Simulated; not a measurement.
## Bi2Pd

Level of theory: DFT, PBE, scalar-relativistic, no spin polarisation; plane waves to 420 eV with PAW datasets, 8×8×6 k-mesh, Gaussian smearing of 0.05 eV. The datasets are the program's generated set soft_2.

```
Bi Pd
1.0
     6.46546   -2.16610   -0.04356
     6.46546    2.16610   -0.04356
    -1.29015    0.00000    5.61847
Bi Pd
4 2
Cartesian
  1.6512 0.0000 1.7598
  9.9896 0.0000 3.7716
  6.3856 0.0000 4.4108
  5.2552 0.0000 1.1205
  1.8144 0.0000 4.6556
  9.8264 0.0000 0.8758
```

The chain of runs began from a cell as deposited in COD, expanded in volume.

The run above is the reference. The same cell was run again with other input settings; several of them aren't fit for production, so the rows show the settings' effect and aren't properties of the material.

```tsv
keys changed	outcome	ΔE (meV/atom)	P (GPa)	gap on the mesh (eV)	cell moment (μB)	largest force component (eV/Å)	SCF iterations	rough core-seconds	new warnings
none (reference)	converged	0.0	0.0	metal	–	0.004	–	–	–
scf.eigensolver.kind: "davidson"; basis.ecutwfc: 420 → "350 eV"; scf.occupations.method: "gaussian" → "methfessel_paxton"; scf.occupations.width: 0.05 → 0.3	converged	6.3	0.0	metal	–	0.011	7	70	cutoff below recommended
kpoints.mp_grid.shift: [0.5, 0.5, 0.5]; kpoints.mp_grid.grid: [8, 8, 6] → [4, 4, 3]; basis.xc_grid: 4	converged	6.2	0.1	metal	–	0.107	6	9	–
crystal.symmetry: {"detect": false}; accuracy: "high"; hamiltonian.xc: "pbe" → "lda"	converged	–	-6.0	metal	–	0.334	11	180	–
hamiltonian.dispersion: "d3bj"; scf.mixing.algorithm: "anderson"; scf.mixing.beta: 0.3; scf.mixing.ndim: 4	converged	–	-3.2	metal	–	0.013	10	60	–
hamiltonian.xc: "pbe" → "lda"	converged	–	-6.0	metal	–	0.334	7	40	–
hamiltonian.xc: "pbe" → "pbesol"	converged	–	-3.9	metal	–	0.196	7	40	–
scf.lower_state_search: "off"; hamiltonian.dispersion: "d4"	converged	–	-2.9	metal	–	0.009	7	40	–
```

ΔE is the energy with the smearing extrapolated to zero. It is left out where the change alters the Hamiltonian or the spin treatment. The varied runs start from atomic densities (corrected by the program's trained start where that serves), with the default search for lower states unless a row changes it.

Q: What happens with these changes: kpoints.mp_grid.grid: [8, 8, 6] → [12, 12, 9]?

A: outcome converged, ΔE (meV/atom) 1.3, P (GPa) 0.0, gap on the mesh (eV) metal, largest force component (eV/Å) 0.033, SCF iterations 7, rough core-seconds 200.

Q: What happens with these changes: hamiltonian.hubbard: {"sites": [{"species": "Pd", "l": "d", "u_eff": 5.0}], "double_counting": "fll"}?

A: outcome converged, P (GPa) 0.4, gap on the mesh (eV) metal, largest force component (eV/Å) 0.197, SCF iterations 9, rough core-seconds 90, new warnings filled band counts differ across k points.

The pair part of a dispersion correction pulls inward (a three-body part mostly pushes out), and in metals and ionic crystals with large ions it often overbinds.

Of the reference: Scalar-relativistic only: spin–orbit splittings of the heavy atoms' levels are missing. The relaxed cell is 5 % larger in volume than the cell of this structure in the Crystallography Open Database (24.95 Å³/atom, 1957).

Hardware for the timed runs behind this: 4 threads of AMD EPYC 7R43 (Zen 3). The hosts were shared, and the program was a development build.
